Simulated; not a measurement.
**HfBe13: Coordination and Be-9 quadrupole coupling**

Cell: a computed structure from the Materials Project (it need not be an observed phase), atoms as given.

Space group Fm-3c (No. 226); a = 9.9611 Å.

| site | Wyckoff | site symmetry | x | y | z |
| --- | --- | --- | --- | --- | --- |
| Hf | 8a | 432 | 0.2500 | 0.7500 | 0.7500 |
| Be3 | 96i | m.. | 0.1162 | 0.6777 | 0.5000 |
| Be5 | 8b | m-3. | 0.0000 | 0.5000 | 0.5000 |

One atom of each set is listed; the run and its k-mesh use a cell of 28 atoms with edges of 7.04, 7.04, 7.04 Å.

The numbers come from a DFT calculation (r2SCAN, plane waves and PAW, scalar-relativistic, 500 eV cutoff, Γ-centred 6×6×6 k-points, Fermi–Dirac smearing 0.05 eV).

Q(Be-9) = 52.88 mb.

**Question.** Rank these Be sites by |C_Q|, smallest first.
A. Be3: 10 Be at 2.12–2.32 Å
B. Be5: 12 Be at 2.12 Å

**Answer.** B (0 MHz, η = –), A (0.130 MHz, η = 0.95).

Be5 sits on a cubic site, where every gradient vanishes.

With no gap above 0.1 eV, as in a metal, the gradients converge slowly in k; expect changes of a tenth or more on a denser mesh.

Timing: a run of the calculation behind this (28 atoms in its input) took 70 s on one thread of Arm Neoverse V1. The command was `dft run input.yaml --threads 1 --pin off --max-ram 2560MiB --backend cpu --events-out ev --progress --plain --runs-dir out`. The host was shared with other jobs. The program was a development build.
